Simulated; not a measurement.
Compressing NaFeO₂: a fit and a missing row

NaFeO₂, R-3m, a = 3.074 Å, c = 16.286 Å. The structure is a Materials Project entry; whether it is the stable form wasn't checked. The program: PBE+U, PAW, 420 eV, Γ-centred 12×12×12 mesh on 4 atoms, Gaussian smearing 0.02 eV; U_eff Fe 5.30 eV; collinear spin, largest moment 4.0 μB. Shape and atoms are relaxed at each volume; pressure is positive in compression.

```tsv
V (Å³/atom)	P (GPa)
9.775	?
10.108	12.75
10.441	7.78
10.775	3.59
11.108	0.03
11.441	-2.98
11.774	-5.55
12.219	-8.37
```

Take V0 = 11.108 Å³/atom, count pressures from its P0 = 0.03 GPa, fit the third-order Birch–Murnaghan form to the other rows, and predict the missing pressure.

With the Eulerian strain f = ½[(V0/V)^(2/3) − 1] and y = (P − P0)/[3f(1 + 2f)^(5/2)], the form is the line y = B0 + 1.5 B0 (B0′ − 4) f. Rows (f, y): 0.03246, 111.6; 0.02107, 110.6; 0.01025, 110.0; -0.00975, 108.1; -0.01904, 107.6; -0.03079, 106.6. Means f = 0.0007000, y = 109.08; Σ(Δf)² = 0.003005, ΣΔfΔy = 0.2373; the slope is their ratio. y = 109.0 + 78.97 f GPa, so B0 = 109.0 GPa and B0′ = 4 + 2 × (78.97)/(3 × 109.0) = 4.48. At V = 9.775, f = 0.04448, y = 112.51 and P = 18.61 GPa. The run gave 18.62 GPa, so the fit is 0.01 GPa too low, within twice the rms miss on the fitted rows (0.006 GPa).

The state reached may not be the lowest one. The cell holds one magnetic atom, so it can only be ferromagnetic; an antiferromagnetic order may lie lower.

Cost: 8 runs of about 18 core-minutes in all, on Intel Xeon Platinum 8259CL (Skylake/Cascade Lake) (shared hosts).